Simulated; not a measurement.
Calculated gradients around a point defect for TlCl with a Tl vacancy

Defect: a Tl vacancy, cell charge -1, 23 atoms; a supercell of TlCl (space group Cmcm) built from a Materials Project structure (computed, not necessarily an observed phase), with the ions relaxed around the defect (PBE).

```xyz
23
Lattice="6.4071 -6.1110 0.0000 0.0000 12.2220 0.0000 0.0000 0.0000 9.4341" Properties=species:S:1:pos:R:3 pbc="T T T"
Tl    2.1357    1.3936    8.2549
Tl    4.3468    7.4717    3.5378
Tl    4.2113    7.5286    8.2549
Tl   -0.0755    7.4717    3.5378
Tl    0.0601    7.5286    8.2549
Tl    2.1357   -1.2233    1.2853
Tl    2.1357   -1.2233    5.7903
Tl    4.2414    4.6060    1.2189
Tl    4.2414    4.6060    5.8567
Tl    0.0300    4.6060    1.2189
Tl    0.0300    4.6060    5.8567
Cl    2.1357    7.9243    1.2501
Cl    2.1357    7.9243    5.8255
Cl    4.3097    1.6516    1.1097
Cl    4.3097    1.6516    5.9659
Cl   -0.0383    1.6516    1.1097
Cl   -0.0383    1.6516    5.9659
Cl    2.1357    4.5423    3.5378
Cl    2.1357    4.4113    8.2549
Cl    4.2996   -1.7302    3.5378
Cl    4.2419   -1.6852    8.2549
Cl   -0.0283   10.4919    3.5378
Cl    0.0295   10.5368    8.2549
```

Atoms are numbered from 1 in the order listed; like atoms form one site, named after its first atom.

The vacancy sits at fractional position (0.3333, 0.2798, 0.3750).

The numbers come from a DFT calculation (PBE, plane waves and PAW, scalar-relativistic, 420 eV cutoff, Γ-centred 3×3×2 k-points, Fermi–Dirac smearing 0.01 eV, cell charge -1).

C_Q = eQV_zz/h, which is 24.18 MHz for Q = 1 b and V_zz = 10²¹ V/m²; η = (V_xx − V_yy)/V_zz.

Moments used: Q(35Cl) = -81.12 mb. A dash for C_Q marks nuclei without such a moment.

(1) List the sites by distance from the defect with their parameters.

Results:

(1) The run is not spin-polarised.

```tsv
site	atoms alike	distance (Å)	to the next image (Å)	V_zz (10²¹ V/m²)	η	C_Q (MHz)
Cl18	1	3.16	7.05	-5.15	0.15	10.1
Cl14	4	3.27	7.34	-2.50	0.23	4.91
Tl6	2	3.44	7.64	-2.67	0.39	–
Cl20	2	3.79	5.20	-1.04	0.47	2.04
Tl2	2	4.20	6.48	2.53	0.31	–
Tl8	4	4.49	5.68	4.26	0.73	–
Tl1	1	4.72	4.72	-1.54	0.22	–
Cl19	1	5.61	5.61	-0.85	0.87	1.66
Cl21	2	6.01	6.01	-0.90	0.36	1.76
Cl12	2	6.12	6.82	0.67	0.38	-1.31
Tl3	2	6.40	6.40	2.69	0.27	–
```

In the pure host the sites of Cl and Tl aren't cubic and carry a gradient already, which isn't given here, so their values aren't the defect's effect alone.

The defect repeats with the cell of 23 atoms, so it feels its images. Tl1, Cl19, Cl21, Cl12 and Tl3 lie about as near to a second image as to the first, so V_zz and η there (zeros too) aren't those beside a lone defect. A uniform background compensates the cell's charge. Spin–orbit coupling is left out, which by the program's warning shifts gradients at and beside Tl by some per cent, and by up to a factor of two. Where η is near 1 the sign of V_zz means little.

Time and hardware: the run behind this (23 atoms in its input) took 6.2 min (wall time) on one thread of Arm Neoverse V2. Command: `dft run input.yaml --threads 1 --pin off --max-ram 3072MiB --backend cpu --events-out ev --progress --plain --runs-dir out`. The machine was shared, so the time is rough. The program was a development build.
